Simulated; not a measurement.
Crystal: Co.

```
Co
1.0
     2.47056    0.00000    0.00000
    -1.23528    2.13957    0.00000
     0.00000    0.00000    8.08823
Co
4
Direct
  0.66667 0.33333 0.75000
  0.00000 0.00000 0.50000
  0.33333 0.66667 0.25000
  0.00000 0.00000 0.00000
```

Base run:

```yaml
Program: an electronic-structure code
Functional: PBEsol
Potentials_or_basis: all-electron LAPW, scalar-relativistic
Cutoff: 290 eV
Density_cutoff: 1161 eV
Basis_error_allowed: 0.002 eV/atom
k_mesh: 12 × 12 × 4
Occupations: fermi-dirac, width 0.05 eV
Spin: collinear spin, ferromagnetic start
Starting_moments: "[2.0, 2.0, 2.0, 2.0] μB"
Hubbard_terms: Co d U = 2 eV
```

Its results: band gap on the k mesh none (metal or under the smearing width); pressure -2.7 GPa; net moment 7.00 μB per cell; site moments Co +1.82, +1.79 μB.

**Question.** After a change of settings the same cell gave: band gap on the k mesh none (metal or under the smearing width); pressure 17.0 GPa; net moment 7.10 μB per cell; site moments Co +1.88, +1.75 μB. Which change was it?
A. hubbard terms from Co d U = 2 eV to none
B. basis error allowed from 0.002 eV/atom to 0.001 eV/atom; hubbard terms from Co d U = 2 eV to none
C. hubbard terms from Co d U = 2 eV to Co d U = 4 eV

**Answer.** C.

Caveats: the magnetic state may not be the lowest; U is the effective U less J, on atomic orbitals that reach past the spheres; the U is typed as a test and isn't derived for this compound.

Not every run made on this cell is shown here.

Cost: 11 timed runs behind this (inputs of 4 atoms) took 12 s to 3.8 min of wall time each (median 27 s), on 4 threads of various AMD EPYC, Arm Neoverse and Intel Xeon processors. Of these: PBE band structure, 16 s; PBEsol single point (2 runs), 12 to 34 s each; PBEsol band structure (3 runs), 27 to 35 s each. This isn't a like-for-like benchmark. The hosts were shared, and the program was a development build.
